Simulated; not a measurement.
## AlGaN2: consecutive steps of a trajectory

All numbers below come from DFT PBE, scalar-relativistic, plane waves, PAW. The runs took a 420 eV cutoff, a shifted (0.5, 0.5, 0.5 steps) 2×2×2 mesh and Fermi–Dirac smearing (0.13 eV). The mesh is coarse. No spin polarisation.

32 atoms, starting at 1.10 times the perfect crystal's volume (space group P3m1); Langevin thermostat at 1500 K (friction 0.02 fs⁻¹), fixed cell; 25 steps of 2 fs. The run is short and not equilibrated.

Positions in Å, velocities in 0.01 Å/fs, forces in eV/Å; dE is the potential energy from the first frame shown.

```xyz
32
Lattice="4.9119 -2.8359 -5.3088 -4.9119 2.8359 -5.3088 3.2746 5.6718 5.3088" Properties=species:S:1:pos:R:3:v100:R:3:forces:R:3 pbc="T T T" time_fs=16.00 dE_eV=0.0000 T_K=527
Al    1.5634    2.9582    0.0714   -0.5353    0.3032   -0.4290    1.7112   -2.2458   -1.6916
Al    1.7131    2.9074   -5.2849   -0.0664    0.2823    0.3936   -0.7294   -0.4343    0.8570
Al   -0.0145    5.7188    0.1190    0.1420   -0.4489    0.6847    0.1334   -1.5002   -0.9068
Al    4.8065    2.8973    0.0735   -0.7557   -0.2897    0.1953    2.1960   -1.7888   -0.8504
Al   -0.0500    0.1011   -5.3313   -0.3116    1.1164    0.2557    1.0586   -0.3171    0.3136
Al    0.0735   -0.0382   -0.0146   -0.0350    0.1181    0.3165   -0.7350    0.8189    2.5414
Al    3.3881   -0.1258   -5.3623   -0.1191   -1.1052   -0.0951   -1.3618    0.7793   -0.0004
Al   -1.7744    2.7809   -5.3095   -0.8749    0.2181   -0.4074    1.4369    1.3367   -0.0229
Ga    1.5387    0.9263   -2.6435   -0.3988   -0.0818    0.1704    1.6627    1.1887   -0.6890
Ga    1.6310    1.0452   -7.9047   -0.0464    0.3070    0.2689    0.0244   -1.1033    0.0374
Ga   -0.0933    3.7488   -2.6690   -0.5921   -0.0965    0.1563    0.3595    0.0284   -0.0293
Ga    4.9146    0.9619   -2.6395    0.2828    0.1020    0.1678    1.5291   -0.0078   -0.8453
Ga    3.2302    3.7002   -2.6804   -0.3615   -0.3060    0.0457    0.2295    1.2975   -0.1544
Ga    3.3647    3.7421    2.6628    0.6433    0.2102    0.1671    0.2199    0.4837    0.6740
Ga   -1.6691    0.9261   -2.7121    0.1922   -0.0192   -0.0248    1.2699    0.3609    0.4270
Ga   -1.6685    0.9862   -7.9838    0.1010   -0.0290    0.1801    0.6928   -1.3745   -0.1410
N     1.6861    0.9965   -4.6409   -0.2351    0.8761    0.2789   -0.6218   -0.5446   -0.9840
N    -3.3078    3.8020   -4.6401   -0.2713    0.2149    1.0635    0.1779    0.2823   -0.4405
N    -0.1079    3.7367   -4.6508    0.0577    0.1012   -0.8765    0.5406    0.7338   -1.3240
N     0.0064    3.6663    0.5301    0.1017    0.0320    0.0626   -0.9447    2.0261    1.1355
N     3.3659    3.8424   -4.7344   -0.5268    0.7430    0.3997   -1.2416   -0.5239    0.6365
N     3.2718    3.6903    0.5927   -0.5471    0.2545    0.6862   -1.1694    2.0968    0.7850
N    -1.6921    0.9614   -4.6931    0.2910   -0.2843   -0.0409    0.7823   -0.3445   -0.5644
N     3.2920   -1.9404   -4.7828    0.0790   -0.1133    0.0766   -0.7483   -0.4632    0.7242
N     1.5673    2.9035   -2.0833   -0.0987    0.2030    0.1507    0.7660   -0.9459    1.4192
N     1.7787    2.9556   -7.1786   -0.0845   -0.0284   -0.2678   -1.3058   -0.7958   -1.0401
N     0.0288    5.5783   -1.8525    0.2728    0.3795    0.1516   -0.1351    1.2641   -0.9669
N     4.9666    2.8378   -2.3083   -1.3860   -0.2315   -0.3909   -1.6061   -0.6112    2.3669
N     0.0311   -0.0274   -7.2055   -0.8977   -0.4000    0.3247   -0.3617    0.4912   -1.0008
N     0.0878    0.1049   -1.7670    0.2190   -0.2468   -1.0885   -0.9689   -1.2557   -3.9407
N    -1.6634    2.7083   -2.0381   -0.0363    0.1176    0.2215   -0.0630    1.6139    1.0368
N     3.4167    0.0074   -2.1917   -0.4961    0.2640   -0.2903   -2.7982   -0.5458    2.6382
32
Lattice="4.9119 -2.8359 -5.3088 -4.9119 2.8359 -5.3088 3.2746 5.6718 5.3088" Properties=species:S:1:pos:R:3:v100:R:3:forces:R:3 pbc="T T T" time_fs=18.00 dE_eV=-0.1464 T_K=639
Al    1.5527    2.9613    0.0617   -0.5190    0.0073   -0.5421    1.9754   -2.1844   -1.5864
Al    1.7151    2.9130   -5.2756    0.2598    0.2690    0.5272   -0.8222   -0.4349    0.6004
Al   -0.0148    5.7102    0.1343   -0.1737   -0.4051    0.8455    0.0071   -1.3658   -0.9714
Al    4.7935    2.8912    0.0767   -0.5462   -0.3132    0.1222    2.0585   -1.6665   -0.8073
Al   -0.0572    0.1249   -5.3259   -0.3987    1.2580    0.2875    1.1833   -0.5340    0.2289
Al    0.0728   -0.0340   -0.0077   -0.0350    0.3117    0.3513   -0.7603    0.8780    1.9745
Al    3.3840   -0.1507   -5.3652   -0.2897   -1.3660   -0.1995   -1.2058    1.2777    0.0666
Al   -1.7932    2.7870   -5.3188   -0.9998    0.3932   -0.5147    1.6268    1.2228    0.0205
Ga    1.5314    0.9247   -2.6399   -0.3328   -0.0809    0.1885    1.9111    1.3463   -0.9219
Ga    1.6303    1.0530   -7.9005   -0.0170    0.4750    0.1559   -0.0841   -1.1692    0.1183
Ga   -0.1049    3.7461   -2.6662   -0.5573   -0.1681    0.1194    0.5653    0.1636   -0.1587
Ga    4.9204    0.9639   -2.6371    0.2960    0.0877    0.0803    1.3899   -0.1989   -0.8201
Ga    3.2225    3.6938   -2.6786   -0.4092   -0.3294    0.1355    0.1956    1.4238   -0.1047
Ga    3.3776    3.7463    2.6660    0.6505    0.2099    0.1549   -0.0060    0.4294    0.6108
Ga   -1.6658    0.9280   -2.7124    0.1288    0.2080   -0.0072    0.9432    0.1581    0.4073
Ga   -1.6663    0.9871   -7.9780    0.1260    0.1231    0.4016    0.6821   -1.3748   -0.1171
N     1.6773    1.0126   -4.6433   -0.6438    0.7212   -0.5152   -0.5874   -0.6467   -0.9034
N    -3.3076    3.8060   -4.6238    0.2838    0.1879    0.5477    0.0483    0.2184   -0.6672
N    -0.1097    3.7441   -4.6685   -0.2431    0.6290   -0.8687    0.4701    0.6813   -1.0363
N     0.0091    3.6693    0.5385    0.1425    0.2605    0.7719   -1.2822    1.9322    1.0458
N     3.3543    3.8543   -4.7241   -0.6202    0.4285    0.6179   -0.9934   -0.7059    0.5089
N     3.2591    3.6957    0.6066   -0.7046    0.2866    0.6868   -0.9574    1.9818    0.6411
N    -1.6866    0.9554   -4.6992    0.2336   -0.3017   -0.5571    0.5321   -0.0821   -0.4014
N     3.2881   -1.9384   -4.7821   -0.4728    0.3004   -0.0078   -0.7382   -0.6606    0.7081
N     1.5670    2.9053   -2.0742    0.0569   -0.0274    0.7617    0.5433   -0.9943    1.3758
N     1.7741    2.9545   -7.1854   -0.3621   -0.0762   -0.3993   -1.1704   -0.7102   -0.8290
N     0.0349    5.5890   -1.8517    0.3352    0.6762   -0.0645   -0.2150    1.0992   -0.8834
N     4.9441    2.8325   -2.3129   -0.8264   -0.2735   -0.0708   -1.0673   -0.3003    2.2877
N     0.0136   -0.0377   -7.1984   -0.8428   -0.6228    0.3816   -0.1716    0.6476   -1.0666
N     0.0893    0.1001   -1.7923   -0.0792   -0.2452   -1.3781   -1.1972   -1.3833   -2.9736
N    -1.6608    2.7108   -2.0370    0.2943    0.1283   -0.1105   -0.1627    1.4861    1.0394
N     3.4078    0.0131   -2.1945   -0.3845    0.3050    0.0114   -2.7107   -0.5345    2.6143
32
Lattice="4.9119 -2.8359 -5.3088 -4.9119 2.8359 -5.3088 3.2746 5.6718 5.3088" Properties=species:S:1:pos:R:3:v100:R:3:forces:R:3 pbc="T T T" time_fs=20.00 dE_eV=-0.3135 T_K=728
Al    1.5429    2.9603    0.0484   -0.4663   -0.0999   -0.7725    2.0968   -1.9619   -1.3699
Al    1.7205    2.9183   -5.2681    0.2720    0.2671    0.2136   -1.0082   -0.4794    0.3420
Al   -0.0162    5.6997    0.1481    0.0241   -0.6421    0.5333   -0.0469   -1.2117   -1.0262
Al    4.7841    2.8843    0.0799   -0.3970   -0.3667    0.1998    1.8059   -1.4849   -0.7472
Al   -0.0652    0.1477   -5.3214   -0.3953    1.0142    0.1546    1.3897   -0.8365    0.0739
Al    0.0727   -0.0265   -0.0033    0.0316    0.4330    0.0646   -0.7953    0.8455    1.4678
Al    3.3750   -0.1772   -5.3675   -0.5986   -1.2655   -0.0276   -1.0238    1.8767    0.1030
Al   -1.8116    2.7948   -5.3299   -0.8330    0.3791   -0.5999    1.8631    1.0712    0.0383
Ga    1.5231    0.9242   -2.6370   -0.4923    0.0347    0.0965    2.2166    1.4971   -1.1983
Ga    1.6284    1.0631   -7.8966   -0.1791    0.5301    0.2281   -0.1702   -1.2598    0.1788
Ga   -0.1137    3.7421   -2.6640   -0.3190   -0.2335    0.1004    0.7639    0.3672   -0.3005
Ga    4.9275    0.9662   -2.6363    0.4055    0.1426   -0.0084    1.2494   -0.3416   -0.7894
Ga    3.2146    3.6896   -2.6729   -0.3784   -0.0922    0.4315    0.2243    1.5095   -0.0896
Ga    3.3892    3.7485    2.6701    0.5015    0.0083    0.2513   -0.2376    0.3956    0.4912
Ga   -1.6638    0.9328   -2.7125    0.0754    0.2629   -0.0055    0.7158   -0.0425    0.2643
Ga   -1.6636    0.9903   -7.9699    0.1359    0.1901    0.4025    0.6508   -1.3438   -0.0967
N     1.6631    1.0217   -4.6521   -0.7743    0.1930   -0.3586   -0.4995   -0.6620   -0.7551
N    -3.3016    3.8149   -4.6115    0.3044    0.6873    0.6691   -0.1847    0.1002   -0.8689
N    -0.1174    3.7579   -4.6871   -0.5238    0.7419   -0.9731    0.4891    0.5524   -0.7334
N     0.0093    3.6791    0.5566   -0.1298    0.7031    1.0168   -1.4439    1.6612    0.8095
N     3.3382    3.8597   -4.7169   -0.9714    0.1137    0.0941   -0.6912   -0.7192    0.4152
N     3.2478    3.7070    0.6202   -0.4184    0.8300    0.6660   -0.7333    1.7818    0.4509
N    -1.6748    0.9438   -4.7154    0.9154   -0.8336   -1.0410    0.0764    0.3100   -0.0792
N     3.2793   -1.9346   -4.7808   -0.3965    0.0610    0.1412   -0.6282   -0.9247    0.7075
N     1.5682    2.9062   -2.0603    0.0422    0.1217    0.6231    0.2964   -1.0489    1.2885
N     1.7643    2.9512   -7.1935   -0.6050   -0.2458   -0.3993   -0.9698   -0.6003   -0.6164
N     0.0409    5.6034   -1.8522    0.2532    0.7549    0.0200   -0.3023    0.8759   -0.7884
N     4.9290    2.8284   -2.3134   -0.6594   -0.1188    0.0125   -0.7020   -0.0173    2.2104
N    -0.0090   -0.0513   -7.1969   -1.4012   -0.7263   -0.2288    0.0605    0.8326   -1.0726
N     0.0899    0.0951   -1.8252    0.1205   -0.2678   -1.8385   -1.4691   -1.5206   -1.9293
N    -1.6543    2.7152   -2.0382    0.3413    0.3010   -0.0081   -0.3175    1.3509    1.0772
N     3.4020    0.0225   -2.1884   -0.1912    0.6261    0.5904   -2.6751   -0.5726    2.5423
32
Lattice="4.9119 -2.8359 -5.3088 -4.9119 2.8359 -5.3088 3.2746 5.6718 5.3088" Properties=species:S:1:pos:R:3:v100:R:3:forces:R:3 pbc="T T T" time_fs=22.00 dE_eV=-0.4586 T_K=837
Al    1.5321    2.9570    0.0315   -0.6074   -0.2137   -0.9110    2.0960   -1.6299   -1.0306
Al    1.7261    2.9237   -5.2629    0.2858    0.2657    0.2957   -1.2275   -0.5996    0.1445
Al   -0.0151    5.6847    0.1573    0.0852   -0.8423    0.3833   -0.1455   -0.9465   -1.0276
Al    4.7797    2.8758    0.0850   -0.0559   -0.4759    0.3122    1.4783   -1.2076   -0.7223
Al   -0.0752    0.1671   -5.3180   -0.5927    0.9069    0.1736    1.7679   -1.2115   -0.1350
Al    0.0723   -0.0163   -0.0052   -0.0766    0.5838   -0.2596   -0.8643    0.6776    1.1071
Al    3.3633   -0.1996   -5.3669   -0.5745   -0.9534    0.0871   -0.9316    2.4754    0.0945
Al   -1.8275    2.8043   -5.3407   -0.7419    0.5616   -0.4797    2.0635    0.9087    0.0296
Ga    1.5141    0.9267   -2.6338   -0.4061    0.2195    0.2162    2.5745    1.5953   -1.5073
Ga    1.6241    1.0735   -7.8927   -0.2493    0.5053    0.1666   -0.2569   -1.3591    0.2343
Ga   -0.1199    3.7365   -2.6610   -0.3066   -0.3201    0.1995    0.9037    0.6090   -0.4509
Ga    4.9363    0.9663   -2.6359    0.4736   -0.1345    0.0543    1.0371   -0.3946   -0.7143
Ga    3.2055    3.6883   -2.6646   -0.5283   -0.0344    0.3965    0.2927    1.5826   -0.1571
Ga    3.3996    3.7463    2.6745    0.5404   -0.2269    0.1892   -0.4950    0.4187    0.3363
Ga   -1.6603    0.9379   -2.7142    0.2691    0.2541   -0.1603    0.4654   -0.1976    0.1277
Ga   -1.6618    0.9922   -7.9622    0.0452    0.0018    0.3702    0.6051   -1.2629   -0.0769
N     1.6471    1.0242   -4.6596   -0.8174    0.0625   -0.3810   -0.3870   -0.5906   -0.6413
N    -3.3016    3.8246   -4.5983   -0.3182    0.2731    0.6310   -0.3265   -0.0119   -1.1087
N    -0.1267    3.7739   -4.7091   -0.4071    0.8495   -1.2001    0.5236    0.3820   -0.3724
N     0.0026    3.6950    0.5746   -0.5358    0.8522    0.7629   -1.3191    1.2667    0.5212
N     3.3168    3.8596   -4.7140   -1.1418   -0.1164    0.1998   -0.2826   -0.5938    0.3555
N     3.2399    3.7280    0.6327   -0.3558    1.2406    0.5700   -0.5558    1.4529    0.2253
N    -1.6568    0.9303   -4.7378    0.8370   -0.4847   -1.1658   -0.6326    0.7735    0.3654
N     3.2713   -1.9291   -4.7805   -0.3907    0.4638   -0.1078   -0.5110   -1.2359    0.7282
N     1.5698    2.9043   -2.0495    0.0973   -0.3125    0.4544    0.0205   -1.0754    1.2393
N     1.7517    2.9450   -7.1976   -0.6377   -0.3690   -0.0001   -0.7481   -0.4554   -0.5023
N     0.0418    5.6219   -1.8509   -0.1650    1.0690    0.1174   -0.3224    0.5748   -0.7393
N     4.9117    2.8271   -2.3086   -1.0507    0.0079    0.4585   -0.3052    0.1907    2.1059
N    -0.0400   -0.0619   -7.2004   -1.6777   -0.3200   -0.1196    0.3315    0.9688   -1.0072
N     0.0891    0.0886   -1.8661   -0.2236   -0.3863   -2.1786   -1.7847   -1.6395   -0.8984
N    -1.6524    2.7260   -2.0374   -0.1538    0.7634    0.0845   -0.4379    1.1060    1.0649
N     3.3973    0.0296   -2.1741   -0.2729    0.0869    0.8312   -2.6261   -0.5711    2.4121
```

Q: What is the next frame? The thermostat's random kicks make it one of many possible.

A:
```xyz
32
Lattice="4.9119 -2.8359 -5.3088 -4.9119 2.8359 -5.3088 3.2746 5.6718 5.3088" Properties=species:S:1:pos:R:3:v100:R:3:forces:R:3 pbc="T T T" time_fs=24.00 dE_eV=-0.5670 T_K=854
Al    1.5228    2.9515    0.0128   -0.3222   -0.3270   -0.9476    2.0313   -1.2859   -0.6300
Al    1.7323    2.9296   -5.2561    0.3172    0.3159    0.3777   -1.4664   -0.7549   -0.0986
Al   -0.0117    5.6700    0.1661    0.2466   -0.6177    0.4937   -0.2948   -0.6528   -1.0413
Al    4.7782    2.8631    0.0920   -0.1141   -0.7780    0.3871    1.1106   -0.7757   -0.7703
Al   -0.0846    0.1862   -5.3139   -0.3331    0.9881    0.2308    2.2283   -1.6216   -0.3579
Al    0.0696   -0.0041   -0.0103   -0.1984    0.6250   -0.2579   -0.9542    0.4404    0.8912
Al    3.3524   -0.2159   -5.3678   -0.5104   -0.6567   -0.1775   -0.9188    3.0122    0.1025
Al   -1.8401    2.8155   -5.3463   -0.5191    0.5542   -0.0808    2.1797    0.7553   -0.0407
Ga    1.5066    0.9300   -2.6316   -0.3363    0.1104    0.0029    2.7454    1.5114   -1.6731
Ga    1.6204    1.0819   -7.8900   -0.1264    0.3320    0.1014   -0.3748   -1.3884    0.2930
Ga   -0.1267    3.7302   -2.6569   -0.3657   -0.3109    0.2112    1.0387    0.8385   -0.5545
Ga    4.9464    0.9624   -2.6373    0.5333   -0.2536   -0.1924    0.6962   -0.3543   -0.5618
Ga    3.1967    3.6877   -2.6564   -0.3490   -0.0251    0.4256    0.3576    1.6865   -0.2183
Ga    3.4103    3.7412    2.6792    0.5164   -0.2848    0.2796   -0.8524    0.5199    0.1259
Ga   -1.6543    0.9429   -2.7175    0.3287    0.2420   -0.1699    0.1369   -0.3039    0.0870
Ga   -1.6610    0.9920   -7.9551    0.0351   -0.0189    0.3393    0.5430   -1.1959   -0.0652
N     1.6314    1.0261   -4.6665   -0.7418    0.1257   -0.2994   -0.2696   -0.4910   -0.5203
N    -3.3093    3.8352   -4.5892   -0.4531    0.7821    0.2696   -0.3451   -0.1303   -1.3079
N    -0.1357    3.7904   -4.7319   -0.4864    0.7907   -1.0577    0.5510    0.1497    0.0327
N    -0.0077    3.7083    0.5896   -0.4755    0.4541    0.7229   -1.0778    0.9040    0.2492
N     3.2944    3.8582   -4.7085   -1.0609   -0.0138    0.3387    0.1501   -0.3989    0.3010
N     3.2297    3.7513    0.6450   -0.6476    1.0608    0.6356   -0.3163    1.0727   -0.0028
N    -1.6418    0.9215   -4.7614    0.6131   -0.3590   -1.1585   -1.3964    1.2146    0.8705
N     3.2669   -1.9211   -4.7843   -0.0474    0.3138   -0.2703   -0.4514   -1.5934    0.8135
N     1.5752    2.8950   -2.0390    0.4255   -0.6165    0.5831   -0.3479   -1.0094    1.1723
N     1.7386    2.9421   -7.2019   -0.6653    0.0890   -0.4240   -0.5529   -0.3699   -0.3697
N     0.0315    5.6450   -1.8480   -0.8546    1.2179    0.1752   -0.1609    0.1780   -0.6765
N     4.8882    2.8301   -2.2932   -1.2615    0.2881    1.0722    0.1844    0.2216    1.9471
N    -0.0706   -0.0658   -7.2014   -1.3709   -0.0693    0.0250    0.5663    0.9993   -0.9737
N     0.0752    0.0775   -1.9066   -1.1706   -0.7195   -1.8242   -1.8248   -1.5628   -0.1490
N    -1.6591    2.7449   -2.0307   -0.5256    1.1018    0.5742   -0.4611    0.7407    0.9211
N     3.3896    0.0250   -2.1519   -0.4874   -0.5280    1.3806   -2.4539   -0.3554    2.2046
```

Cost: 1 run of about 21 core-minutes (earlier runs that led there not counted), on AMD EPYC (Zen 3) (shared hosts).